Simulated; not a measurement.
LaP:

```
La P
1.0
     0.00000    3.01250    3.01250
     3.01250    0.00000    3.01250
     3.01250    3.01250    0.00000
La P
1 1
Direct
  0.00000 0.00000 0.00000
  0.50000 0.50000 0.50000
```

```yaml
Program: an electronic-structure code
Task: relaxation of cell and atoms
Functional: PBE
Dispersion: D3(BJ)
Potentials_or_basis: all-electron LAPW, scalar-relativistic
Basis_error_allowed: 0.001 eV/atom
k_mesh: 8 × 8 × 8
Occupations: fermi-dirac, width 0.05 eV
Spin: no spin polarisation
```

At the start: volume 27.34 Å³/atom.

Problem. Where does the relaxation end?

Solution. Over 3 steps the energy falls by 2.2 meV/atom and the volume is 26.85 Å³/atom (-1.8 %); space group Fm-3m (No. 225, to 0.05 Å).

Step by step:
```tsv
step	energy change (eV)	largest force (eV/Å)	volume (Å³)
1	0.0000	0.0000	54.68
2	-0.0043	0.0000	53.70
3	-0.0043	0.0000	53.70
```

Final structure:
```cif
data_structure
_symmetry_space_group_name_H-M 'P 1'
_symmetry_Int_Tables_number 1
_cell_length_a 4.2348
_cell_length_b 4.2348
_cell_length_c 4.2348
_cell_angle_alpha 60.000
_cell_angle_beta 60.000
_cell_angle_gamma 60.000
_cell_volume 53.70
loop_
_atom_site_label
_atom_site_type_symbol
_atom_site_fract_x
_atom_site_fract_y
_atom_site_fract_z
_atom_site_occupancy
La1 La 0.00000 0.00000 0.00000 1
P1 P 0.50000 0.50000 0.50000 1
```

The PBE+D3(BJ) cell relaxation behind this (2 atoms in its input) needed 9.2 s of wall time on 2 threads of Arm Neoverse V1, with a peak memory of 0.28 GiB. Launch command: `dft run input.yaml --threads 2 --pin off --max-ram 6144MiB --backend cpu --events-out ev --progress --plain --runs-dir out`. The host was shared, so the time is rough. The program was a development build.
